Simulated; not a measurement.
**ZnSe: Be on a Zn site**

Level of theory: PBE, no spin polarisation, scalar-relativistic; plane waves to 420 eV (PAW set soft_2), k-mesh 2×2×2 shifted by half a step.

The relaxed host crystal (Kohn–Sham gap 1.15 eV):

```xyz
2
Lattice="0.0000 2.8659 2.8659 2.8659 0.0000 2.8659 2.8659 2.8659 0.0000" Properties=species:S:1:pos:R:3 pbc="T T T"
Zn    0.0000    0.0000    0.0000
Se    4.2988    4.2988    4.2988
```

Supercell of 32 atoms, rows of the matrix [[-1,3,-1],[3,-1,-1],[-1,-1,-1]] times the cell vectors; Be on a Zn site at (0.000, 0.000, 0.000) in fractions of the cell above. Atoms are relaxed at the host's cell.

Distances from the Be atom (Å), by shell of the perfect crystal:

| shell | perfect crystal | relaxed, charge 0 |
| --- | --- | --- |
| 4 Se | 2.48 | 2.30 |

```tsv
charge	gap of the cell on the mesh (eV)	carriers
0	2.97	none in the bands
```

On this mesh the host's own supercell has a gap of 2.97 eV.

Formation energy of the neutral defect: 0.04 eV, taking atoms from and to the elements' standard states (no corrections for gases), so it belongs to those chemical potentials alone.

Caveats: semilocal functionals make gaps too small, which shifts levels too; small supercell, so energies and levels can be off by tenths of an eV; the atoms kept the symmetry of the start, so a distorted state could lie lower.

Run times: 4 of the runs behind this (inputs of 2 to 32 atoms) took 1.2 to 36 s of wall time each, on 8 threads of Arm Neoverse V1. For example: PBE cell relaxation (2 atoms), 2 s; PBE single point (32 atoms), 13 s; PBE relaxation (32 atoms), 36 s. The times give a sense of scale, and aren't a controlled comparison. The machines were shared, so the times are rough. The program was a development build.
